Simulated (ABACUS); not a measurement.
**HgS under changes of volume**

One of the cells (21.736 Å³/atom); the others are scaled copies at fixed shape and fractional positions:

```xyz
2
Lattice="0.0000 2.7908 2.7908 2.7908 0.0000 2.7908 2.7908 2.7908 0.0000" Properties=species:S:1:pos:R:3 pbc="T T T"
Hg    0.0000    0.0000    0.0000
S     2.7908    2.7908    2.7908
```

Measurements of this composition are mostly on another form, of space group No. 152.

- Program: ABACUS 3.10.1
- Functional: PBEsol
- Potentials or basis: PseudoDojo NC SR 0.4.1 PBEsol standard
- Cutoff: 898 eV
- Density cutoff: 3592 eV
- Basis: plane waves
- k mesh: 8 × 8 × 8
- Occupations: fermi-dirac, width 0.05 eV
- Spin: no spin polarisation

| volume (Å³/atom) | energy over the lowest point (meV/atom) | pressure (GPa) |
| --- | --- | --- |
| 20.431 | 0.00 | -0.9 |
| 20.866 | 4.59 | -2.5 |
| 21.301 | ? | ? |
| 21.736 | 25.17 | -5.0 |
| 22.170 | 40.24 | -6.1 |
| 22.605 | 57.96 | -7.0 |
| 23.040 | 77.98 | -7.8 |

**Question.** What does the run at 21.301 Å³/atom give?

**Answer.** Energy over the lowest point 13.14 meV/atom; pressure -3.8 GPa.

Worked out: A Birch-Murnaghan fit of order 3 (a polynomial in V^(-2/3)) to the other rows has its minimum at 20.21 Å³/atom, just outside them, with B0 = V·E''(V) = 83 GPa and B' = 5.2. It gives 13.14 meV/atom at 21.301 Å³/atom, against the run's 13.14, and -dE/dV = -3.8 GPa, against -3.8.

Energies are extrapolated to zero smearing.

Time and hardware: 7 timed runs behind this (PBEsol equation of state; inputs of 2 atoms) took 4.3 to 5 s of wall time each (median 4.8 s), on 4 MPI ranks of Intel Xeon 6975P-C (Granite Rapids). Launch command: `OMP_NUM_THREADS=1 mpirun -np 4 abacus > log`. The hosts were shared with other jobs.
